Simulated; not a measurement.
Runs of the program on BeSe. It takes space group F-43m (No. 216, cubic). The conventional cell has a = 5.070 Å, b = 5.070 Å, c = 5.070 Å, α = 90.00°, β = 90.00°, γ = 90.00°. Se (site symmetry -43m) is surrounded by 4 Be at 2.20 Å. Be (site symmetry -43m) has 4 Se at 2.20 Å as nearest neighbours.

```csv
task,level,spin,cell,k mesh,points for each segment of the path,gap on the mesh (eV),pressure (GPa)
band structure,PBE,off,as given,9 × 9 × 9,14,(b),(a)
band structure,LDA,off,as given,9 × 9 × 9,14,2.47,0.6
relaxation of cell and atoms,PBEsol,off,relaxed,9 × 9 × 9,-,2.55,0.0
band structure,PBEsol,off,as given,9 × 9 × 9,14,2.47,2.9
band structure,LDA,"SOC, no magnetisation",as given,7 × 7 × 7,14,2.38,0.6
```

Alike in all rows: potentials or basis built-in PAW; cutoff (eV) 420; smearing fermi-dirac 0.05 eV.

Q: Fill in the values left out.

A: (a) 5.4; (b) 2.62.

Caveats: the k mesh misses the band edges, so the gap on the mesh is wider than the one along the path (some runs); the PAW data sets come from PBE, with cores solved anew for the run's functional, which leaves a small shift of forces and pressure (some runs); odd divisions of the mesh miss points on the zone boundary, where band edges often lie, so the gap on the mesh can be too wide (some runs); the plane-wave basis is chosen anew once the cell has moved, so the energies of steps on either side of that aren't comparable (some runs).

A k mesh can miss the band edges, and rows without SOC leave out spin-orbit coupling on Se.

Wall-clock times with 2 atoms in the input: PBEsol band structure, 2 s; PBE band structure, 2.1 s; LDA band structure, 2.6 s; PBEsol cell relaxation, 3.3 s; LDA band structure with spin-orbit coupling, 6.5 s. They ran on 2 threads of Arm Neoverse V2. The times give a sense of scale, and aren't a controlled comparison. The hosts were shared, and the program was a development build.
